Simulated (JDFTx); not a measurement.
SrHI:

```
CELL_PARAMETERS angstrom
4.37100 0.00000 0.00000
0.00000 4.37100 0.00000
0.00000 0.00000 8.45000
ATOMIC_POSITIONS crystal
I 0.50000 0.00000 0.30000
I 0.00000 0.50000 0.70000
Sr 0.50000 0.00000 0.80000
Sr 0.00000 0.50000 0.20000
H 0.50000 0.50000 0.00000
H 0.00000 0.00000 0.00000
```

```yaml
Program: JDFTx 1.7.0 (patched build)
Task: relaxation of cell and atoms
Functional: LDA
Potentials_or_basis: PseudoDojo-SR-LDA-0.4.1-standard with smoothed tails
Cutoff: 1007 eV
Density_cutoff: 8055 eV
k_mesh: 5 × 5 × 2
Occupations: fermi-dirac, width 0.05 eV
Spin: no spin polarisation
```

At the start: pressure -1.9 GPa; volume 26.91 Å³/atom.

How do energy, volume and symmetry change on relaxing?

Over 18 steps the energy falls by 189.4 meV/atom and the volume is 23.50 Å³/atom (-12.7 %); space group P4/nmm (No. 129, to 0.05 Å).

Step by step:
| step | energy change (eV) | largest force (eV/Å) | pressure (GPa) | volume (Å³) |
| --- | --- | --- | --- | --- |
| 1 | 0.0000 | 1.6639 | -1.88 | 161.44 |
| 2 | -0.4988 | 1.2778 | -2.11 | 159.23 |
| 3 | -0.6948 | 1.0963 | -1.83 | 156.65 |
| 4 | -0.8656 | 0.8826 | -1.50 | 154.09 |
| 5 | -0.9998 | 0.6301 | -1.12 | 151.51 |
| 6 | -1.0884 | 0.3328 | -0.66 | 148.80 |
| 7 | -1.1204 | 0.0119 | -0.09 | 145.85 |
| 8 | -1.1235 | 0.0128 | -0.05 | 145.18 |
| 9 | -1.1331 | 0.0505 | -0.27 | 143.11 |
| 10 | -1.1342 | 0.0320 | 0.01 | 142.21 |
| 11 | -1.1354 | 0.0099 | 0.01 | 141.78 |
| 12 | -1.1359 | 0.0042 | 0.04 | 141.34 |
| 13 | -1.1360 | 0.0067 | -0.12 | 141.57 |
| 14 | -1.1361 | 0.0018 | -0.03 | 141.36 |
| 15 | -1.1362 | 0.0030 | 0.02 | 141.13 |
| 16 | -1.1362 | 0.0027 | 0.03 | 140.96 |
| 17 | -1.1362 | 0.0002 | -0.01 | 141.07 |
| 18 | -1.1362 | 0.0008 | 0.00 | 141.01 |

Final structure:
```xyz
6
Lattice="4.2547 0.0000 0.0000 0.0000 4.2547 0.0000 0.0000 0.0000 7.7894" Properties=species:S:1:pos:R:3 pbc="T T T"
I     2.1273    0.0000    2.6350
I     0.0000    2.1273    5.1545
Sr    2.1273    0.0000    6.5381
Sr    0.0000    2.1273    1.2513
H     2.1273    2.1273    0.0000
H     0.0000    0.0000    0.0000
```

Caveat: the plane waves are those of the starting cell, so after so large a change of volume the result is rough; the volume moved by -13 % from the deposited cell, more than functionals usually miss.

Timing: the LDA cell relaxation behind this (6 atoms in its input) needed 16 min of wall time on 2 threads of Intel Xeon Platinum 8488C (Sapphire Rapids). Command: `jdftx -c 2 -i SrHI.in -o SrHI.out`. The host was shared, so the time is rough.
